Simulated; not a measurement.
CaSe: the effect of functional

Crystal: CaSe.

```
CELL_PARAMETERS angstrom
0.00000 2.89566 2.89566
2.89566 0.00000 2.89566
2.89566 2.89566 0.00000
ATOMIC_POSITIONS crystal
Se 0.50000 0.50000 0.50000
Ca 0.00000 0.00000 0.00000
```

The cell isn't the ideal one: volume scaled by 0.94.

Alike in all runs:

```yaml
Program: an electronic-structure code
Task: single point
Potentials_or_basis: all-electron LAPW, scalar-relativistic
Cutoff: 180 eV (chosen from the basis error)
Basis_error_allowed: 0.001 eV/atom
k_mesh: 8 × 8 × 8
Occupations: fermi-dirac, width 0.05 eV
Spin: no spin polarisation
```

```tsv
functional	gap on the mesh (eV)	pressure (GPa)
LDA	?	?
PBEsol	1.77	2.2
r2SCAN	2.33	4.4
```

What does the run with functional LDA give?

gap on the mesh 1.71 eV; pressure 0.0 GPa.

A k mesh can miss the band edges.

Timing: 3 timed runs behind this (inputs of 2 atoms) needed 5.3 to 8.4 s of wall time each, on one thread of Arm Neoverse V1. The hosts were shared with other jobs. The program was a development build.
